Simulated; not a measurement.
The system is MnSe.

```xyz
2
Lattice="0.0000 2.7343 2.7343 2.7343 0.0000 2.7343 2.7343 2.7343 0.0000" Properties=species:S:1:pos:R:3 pbc="T T T"
Se    2.7343    2.7343    2.7343
Mn    0.0000    0.0000    0.0000
```

The cell is a database's computed one.

Base run:

```yaml
Program: an electronic-structure code
Functional: PBEsol
Potentials_or_basis: all-electron LAPW, scalar-relativistic
Cutoff: 232 eV
Density_cutoff: 927 eV
Basis_error_allowed: 0.001 eV/atom
k_mesh: 6 × 6 × 6
Occupations: fermi-dirac, width 0.05 eV
Spin: collinear spin, ferromagnetic start
Starting_moments: "[0.0, 4.0] μB"
```

Its results: pressure -6.7 GPa; net moment 4.64 μB per cell; site moments Se +0.11; Mn +4.37 μB.

**Question.** The run is repeated on the same cell with these changes: k mesh from 6 × 6 × 6 to 8 × 8 × 8. What comes out?

**Answer.** Pressure -6.2 GPa; net moment 4.69 μB per cell; site moments Se +0.12; Mn +4.40 μB.

Caveats: a cell with one magnetic atom can't hold antiferromagnetic order, which such compounds often take; the k mesh is thin for a metal, which can move the energy by tens of meV per atom (some runs).

Not every run made on this cell is shown here.

Timing: of two timed runs behind this (PBEsol band structure; inputs of 2 atoms), the shorter needed 6.4 s of wall time and the longer 8 s, on 2 threads of Arm Neoverse V2 or Intel Xeon 6975P-C (Granite Rapids). The hosts were shared with other jobs. The program was a development build.
